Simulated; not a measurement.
**Compressing TiO$_{2}$: a fit and a missing row**

TiO$_{2}$, I4_1/amd, a = 3.799 Å, c = 9.699 Å. The compound has several low-lying forms, and this is one of them. The program: PBE, PAW, 420 eV, Γ-centred 8×8×6 mesh on 6 atoms, Gaussian smearing 0.02 eV; no spin polarisation. Shape and atoms are relaxed at each volume; pressure is positive in compression.

| V (Å³/atom) | P (GPa) |
| --- | --- |
| 10.265 | ? |
| 10.615 | 18.04 |
| 10.965 | 11.57 |
| 11.315 | 5.49 |
| 11.665 | 0.01 |
| 12.015 | -4.91 |
| 12.365 | -9.27 |
| 12.832 | -14.22 |

Q: Take V0 = 11.665 Å³/atom, count pressures from its P0 = 0.01 GPa, fit the third-order Birch–Murnaghan form to the other rows, and predict the missing pressure.

A: With the Eulerian strain f = ½[(V0/V)^(2/3) − 1] and y = (P − P0)/[3f(1 + 2f)^(5/2)], the form is the line y = B0 + 1.5 B0 (B0′ − 4) f. Rows (f, y): 0.03245, 158.3; 0.02106, 165.0; 0.01026, 169.2; -0.00976, 176.5; -0.01905, 178.9; -0.03079, 180.6. Means f = 0.0006950, y = 171.42; Σ(Δf)² = 0.003005, ΣΔfΔy = -1.058; the slope is their ratio. y = 171.7 − 352.2 f GPa, so B0 = 171.7 GPa and B0′ = 4 + 2 × (-352.2)/(3 × 171.7) = 2.63. At V = 10.265, f = 0.04449, y = 156.03 and P = 25.78 GPa. The run gave 25.26 GPa, so the fit is 0.52 GPa too high, 1.3 % of the span of the series, against an rms of 0.12 GPa on the fitted rows. The row lies outside the fitted range. A fourth-order term fitted to the same rows gives P = 24.93 GPa at this row's volume (the line 25.78, the run 25.26), which recovers part of the miss.

Wall time of the runs with 6 atoms in the input, where recorded: PBE fixed-volume relaxation (7 runs), 62 s to 1.8 min each on one thread of Intel Xeon Platinum 8175M (Skylake/Cascade Lake); PBE cell relaxation, 3.6 min on 2 threads of Intel Xeon at 2.5 GHz (Skylake/Cascade Lake). Each time covers all that its run computed. The hosts were shared, so the times are rough. The program was a development build.
